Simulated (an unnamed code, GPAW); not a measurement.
## A script for CuCl (GLLB-SC)

These are simulated results from GPAW 26.7.0, not measurements. The cell began as a measured structure and was relaxed with r2SCAN in plane waves (unnamed code). All runs are without spin polarisation.

Space group P6_3mc (No. 186), hexagonal; conventional cell a = 3.764 Å, c = 6.267 Å, 19.22 Å³ an atom. Around Cu lie 4 Cl at 2.30–2.33 Å; around Cl lie 4 Cu at 2.30–2.33 Å.

GLLB-SC is a model potential. Its fundamental gap is the Kohn-Sham gap plus a derivative discontinuity, which the script evaluates at the band edges among the listed k points. Its total energy isn't variational and serves nothing here.

Input script:

```python
import json
from ase import Atoms
from gpaw import GPAW, PW, FermiDirac

atoms = Atoms(['Cu', 'Cu', 'Cl', 'Cl'],
              cell=[[3.76368, 0.0, -0.0], [-1.88184, 3.259442, -0.0], [0.0, -0.0, 6.267165]],
              scaled_positions=[[0.333333, 0.666667, 0.009041], [0.666667, 0.333333, 0.509041], [0.333333, 0.666667, 0.375959], [0.666667, 0.333333, 0.875959]],
              pbc=True)
calc = GPAW(mode=PW(400), xc='GLLBSC', kpts={'size': (6, 6, 4), 'gamma': True},
            occupations=FermiDirac(0.02), maxiter=100, legacy_gpaw=True, txt='gpaw.txt')
atoms.calc = calc
res = {'energy': atoms.get_potential_energy(force_consistent=True)}
res['electrons'] = calc.get_number_of_electrons()
res['k'] = calc.get_ibz_k_points().tolist()
res['levels'] = [calc.get_eigenvalues(kpt=i).tolist() for i in range(len(res['k']))]
points = [[0.0, 0.0, 0.0], [0.5, 0.0, 0.0], [0.333333, 0.333333, 0.0], [0.0, 0.0, 0.5], [0.5, 0.0, 0.5], [0.333333, 0.333333, 0.5]]
bands = calc.fixed_density(kpts=points, symmetry='off', nbands=round(res['electrons']) // 2 + 6, convergence={'bands': -2}, txt='bands.txt')
res['points'] = [bands.get_eigenvalues(kpt=i).tolist() for i in range(len(points))]
homo, lumo = bands.get_homo_lumo()
potential = calc.hamiltonian.xc.response.calculate_discontinuity_potential(homo, lumo)
res['discontinuity'] = bands.hamiltonian.xc.response.calculate_discontinuity(potential)
json.dump(res, open('results.json', 'w'))
print('free energy (eV):', round(res['energy'], 5))
```

Command: `python run.py`.

The log gpaw.txt, trimmed of paths, versions and times, then the last line on the terminal. An iter line gives the energy in eV and the logarithms of the changes of orbitals (plane waves alone) and density (c: converged):

```
___ ___ ___ _ _ _
 |   |   |_  | | | |

 | | | | | . | | | |

 |__ |  _|___|_____|  26.7.0
 |___|_|

Input parameters:
  kpts: {gamma: True,
         size: (6, 6, 4)}
  maxiter: 100
  mode: {ecut: 400.0,
         name: pw}
  occupations: {fixmagmom: False,
                name: fermi-dirac,
                width: 0.02}
  xc: GLLBSC

System changes: positions, numbers, cell, pbc, initial_charges, initial_magmoms

Initialize ...

species:
  Cu:
    name:    Copper
    Z:       29.0
    valence: 11
    core:    18
    charge:  0.0  # [|e|]
    compensation charges:
      type: gauss
      rc: 0.33  # [Å]
      lmax: 2
    cutoffs:
      filter: 2.06  # [Å]
      core: 2.38  # [Å]
    projectors
    | kind |    occ | energy [eV] | rcut [Å] |

    |------|--------|-------------|----------|

    |   4s |  1.000 |      -7.104 |    1.164 |

    |   4p |  0.000 |      -2.358 |    1.164 |

    |   3d | 10.000 |      -8.481 |    1.058 |

    |    s |        |      20.107 |    1.164 |

    |    p |        |      24.854 |    1.164 |

    |    d |        |      18.730 |    1.058 |

    Using partial waves for Cu as LCAO basis

  Cl:
    name:    Chlorine
    Z:       17.0
    valence: 7
    core:    10
    charge:  0.0  # [|e|]
    compensation charges:
      type: gauss
      rc: 0.25  # [Å]
      lmax: 2
    cutoffs:
      filter: 1.40  # [Å]
      core: 1.49  # [Å]
    projectors
    | kind |    occ | energy [eV] | rcut [Å] |

    |------|--------|-------------|----------|

    |   3s |  2.000 |     -24.525 |    0.794 |

    |   3p |  5.000 |     -12.463 |    0.794 |

    |    s |        |       2.686 |    0.794 |

    |    p |        |      14.748 |    0.794 |

    |    d |        |       0.000 |    0.794 |

    Using partial waves for Cl as LCAO basis

Reference energy: -115038.948021  # eV

Spin-paired calculation

Convergence criteria:
 Maximum [total energy] change in last 3 cyles: 0.0005 eV / valence electron
 Maximum integral of absolute [dens]ity change: 0.0001 electrons / valence electron
 Maximum integral of absolute [eigenst]ate change: 4e-08 eV^2 / valence electron
 Maximum number of scf [iter]ations: 100
 (Square brackets indicate name in SCF output, whereas a 'c' in
 the SCF output indicates the quantity has converged.)

Symmetries present (total): 1

  ( 1  0  0)
  ( 0  1  0)
  ( 0  0  1)

144 k-points: 6 x 6 x 4 Monkhorst-Pack grid + [1/12,1/12,1/8]
76 k-points in the irreducible part of the Brillouin zone
       k-points in crystal coordinates                weights
   0:     0.00000000    0.00000000    0.00000000          1/144
   1:     0.00000000    0.00000000    0.25000000          2/144
   2:     0.00000000    0.00000000    0.50000000          1/144
   3:     0.00000000    0.16666667   -0.25000000          2/144
   4:     0.00000000    0.16666667    0.00000000          2/144
   5:     0.00000000    0.16666667    0.25000000          2/144
   6:     0.00000000    0.16666667    0.50000000          2/144
   7:     0.00000000    0.33333333   -0.25000000          2/144
   8:     0.00000000    0.33333333    0.00000000          2/144
   9:     0.00000000    0.33333333    0.25000000          2/144
          ...
  75:     0.50000000    0.50000000    0.50000000          1/144

Wave functions: Plane wave expansion
  Cutoff energy: 400.000 eV
  Number of coefficients (min, max): 1377, 1416
  Pulay-stress correction: 0.000000 eV/Ang^3 (de/decut=0.000000)
  Using FFTW library
  ScaLapack parameters: grid=1x1, blocksize=None
  Wavefunction extrapolation:
    Improved wavefunction reuse through dual PAW basis

Occupation numbers: Fermi-Dirac:
  width: 0.0200  # eV

Eigensolver
   Davidson(niter=2)

Densities:
  Coarse grid: 18*18*30 grid
  Fine grid: 36*36*60 grid
  Total Charge: 0.000000

Density mixing:
  Method: separate
  Backend: msr1
  Linear mixing parameter: 0.05
  old densities: 10
  Width of damping distribution: 1.1
  Damping of long wavelength oscillations: 20

Hamiltonian:
  XC and Coulomb potentials evaluated on a 36*36*60 grid
  Using the GLLBSC Exchange-Correlation functional
  External potential:
    NoExternalPotential

XC parameters: GLLBSC functional being used consists of
  -----------------------------------------------------------------------
  | Weight | Module     | Description                                   |

  -----------------------------------------------------------------------
  |  1.000 | SCREENING  | GGA_X_PBE_SOL with 2 nearest neighbor stencil |

  |  1.000 | RESPONSE   | eps=0.0500 eV                                 |

  |  1.000 | XC         | GGA_C_PBE_SOL with 2 nearest neighbor stencil |

  -----------------------------------------------------------------------

Total number of cores used: 1

Number of atoms: 4
Number of atomic orbitals: 26
Number of bands in calculation: 26
Number of valence electrons: 36
Bands to converge: occupied

... initialized

Initializing position-dependent things.

Density initialized from atomic densities
Creating initial wave functions:
  26 bands from LCAO basis set
Positions:
   0 Cu    -0.000002    2.172962    0.056661    ( 0.0000,  0.0000,  0.0000)
   1 Cu     1.881842    1.086480    3.190244    ( 0.0000,  0.0000,  0.0000)
   2 Cl    -0.000002    2.172962    2.356197    ( 0.0000,  0.0000,  0.0000)
   3 Cl     1.881842    1.086480    5.489780    ( 0.0000,  0.0000,  0.0000)

Unit cell:
           periodic     x           y           z      points  spacing
  1. axis:    yes    3.763680    0.000000   -0.000000    18     0.1811
  2. axis:    yes   -1.881840    3.259442   -0.000000    18     0.1811
  3. axis:    yes    0.000000   -0.000000    6.267165    30     0.2089

  Lengths:   3.763680   3.763680   6.267165
  Angles:   90.000000  90.000000 120.000004

Effective grid spacing dv^(1/3) = 0.1992

iter:   1   -13.994948
iter:   2   -13.255796   -0.81  -1.58
iter:   3   -13.344790   -2.08  -1.60
iter:   4   -12.984359   -2.72  -1.57
iter:   5   -12.868090   -2.37  -1.96
iter:   6   -12.889075   -3.48  -1.89
iter:   7   -12.990707   -3.18  -1.86
iter:   8   -13.012287   -4.24  -2.03
iter:   9   -13.003669   -4.60  -2.03
iter:  10   -13.004282c  -5.67  -2.06
iter:  11   -13.038927   -4.20  -2.06
iter:  12   -13.128257   -3.65  -2.10
iter:  13   -13.145771   -3.79  -2.31
iter:  14   -13.143242c  -4.65  -2.98
iter:  15   -13.126865   -4.53  -2.99
iter:  16   -13.134574c  -5.07  -3.39
iter:  17   -13.135384c  -6.38  -4.30c
iter:  18   -13.136349c  -6.28  -4.22c
iter:  19   -13.135972c  -7.38  -4.45c
iter:  20   -13.135967c  -8.42c -4.76c

Converged after 20 iterations.

Energy contributions relative to reference atoms: (reference = -115038.948021)

Kinetic:        +54.976527
Potential:      -52.470318
External:        +0.000000
XC:             -16.290905
Entropy (-ST):   -0.000000
Local:           +0.648728
SIC:             +0.000000
--------------------------
Free energy:    -13.135967
Extrapolated:   -13.135967

GLLBSC response reference energy: 2.06586 eV (from HOMO)

Showing only first 2 kpts
 Kpt  Band  Eigenvalues  Occupancy
  0    16      2.06581    2.00000
  0    17      2.06583    2.00000
  0    18      3.82064    0.00000
  0    19      5.96283    0.00000

  1    16      1.95992    2.00000
  1    17      1.95994    2.00000
  1    18      4.50053    0.00000
  1    19      5.91899    0.00000

Fermi level: 3.01437

Gap: 1.755 eV
Transition (v -> c):
  (s=0, k=0, n=17, [0.00, 0.00, 0.00]) -> (s=0, k=0, n=18, [0.00, 0.00, 0.00])
No difference between direct/indirect transitions

free energy (eV): -13.13597
```

The gap in the log is over the mesh alone; results.json adds the listed points. GLLB-SC gives a gap of 2.59 eV (1.755 eV Kohn-Sham over the listed points plus 0.840 eV discontinuity). On the same cell, plane-wave PBE (unnamed code, 12×12×4 k points and the special points) gives a gap of 0.63 eV and r2SCAN a gap of 1.01 eV; on shared hosts these took about 12 and 26 core-seconds on the 4-atom cell. Semilocal gaps usually lie below measured ones.
